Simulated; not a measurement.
# A run on Ba₂SrP₂O₈

```yaml
crystal:
  lattice:
    - [2.8065369739, 1.6203548774, 7.0274790679]
    - [-2.8065369739, 1.6203548774, 7.0274790679]
    - [0.0, -3.2407097547, 7.0274790679]
  atoms:
    - { symbol: Ba, position: [0.208584, 0.208584, 0.208584] }
    - { symbol: Ba, position: [0.791416, 0.791416, 0.791416] }
    - { symbol: Sr, position: [0.0, 0.0, 0.0] }
    - { symbol: P, position: [0.403855, 0.403855, 0.403855] }
    - { symbol: P, position: [0.596145, 0.596145, 0.596145] }
    - { symbol: O, position: [0.732465, 0.276964, 0.276964] }
    - { symbol: O, position: [0.276964, 0.732465, 0.276964] }
    - { symbol: O, position: [0.276964, 0.276964, 0.732465] }
    - { symbol: O, position: [0.267535, 0.723036, 0.723036] }
    - { symbol: O, position: [0.723036, 0.267535, 0.723036] }
    - { symbol: O, position: [0.723036, 0.723036, 0.267535] }
    - { symbol: O, position: [0.330734, 0.330734, 0.330734] }
    - { symbol: O, position: [0.669266, 0.669266, 0.669266] }
kpoints:
  mp_grid: { grid: [5, 5, 5] }
scf:
  occupations: { method: fermi_dirac, width: 0.02 }
  max_iter: 80
hamiltonian:
  xc: scan0x
  pseudopotentials: { kind: paw }
output:
  forces: true
  stress: true
  populations: true
  efg:
    quadrupole_moments_barn: { Ba: 0.236, Sr: 0.305, O: -0.02558 }
    contact_densities: true
```

```sh
dft run input.yaml --threads 1 --pin off --max-ram 2560MiB --backend cpu --events-out ev --progress --plain --runs-dir out
```

Question: What happens when this input is run?

Answer: The program refused the input. The input holds an unknown functional. The program says:

```
Error: YAML parse error: error: line 26 column 7: hamiltonian.xc: unknown variant `scan0x`, expected one of `lda`, `lda-pw`, `pw92`, `pbe`, `pbesol`, `rpbe`, `revpbe`, `blyp`, `pbe0`, `revpbe0`, `b3lyp`, `b3lyp5`, `hse06`, `wpbeh`, `hiss`, `lc_wpbe`, `cam_b3lyp`, `hf`, `r2scan`, `r2scanh`, `r2scan0`, `r2scan50`
  --> <input>:26:7
   |
24 |   max_iter: 80
25 | hamiltonian:
26 |   xc: scan0x
   |       ^ hamiltonian.xc: unknown variant `scan0x`, expected one of `lda`, `lda-pw`, `pw92`, `pbe`, `pbesol`, `rpbe`, `revpbe`, `blyp`, `pbe0`, `revpbe0`, `b3lyp`, `b3lyp5`, `hse06`, `wpbeh`, `hiss`, `lc_wpbe`, `cam_b3lyp`, `hf`, `r2scan`, `r2scanh`, `r2scan0`, `r2scan50`
27 |   pseudopotentials: { kind: paw }
28 | output:
   |
```

Against a sound input the change was `hamiltonian.xc`: pbe → scan0x; `scf.max_iter`: not typed → 80.

With the sound settings the run converges and gives V_zz (10²¹ V/m²) Ba -4.07 (η 0.00), Sr -7.38 (η 0.00), P -0.93 (η 0.00), O6 8.01 (η 0.20), O12 8.19 (η 0.00); a site carries the number of its first atom in the input. Without spin–orbit coupling (the program notes it for Ba and Sr) the gradients can shift by some per cent, and by up to a factor of two, as the program warns.
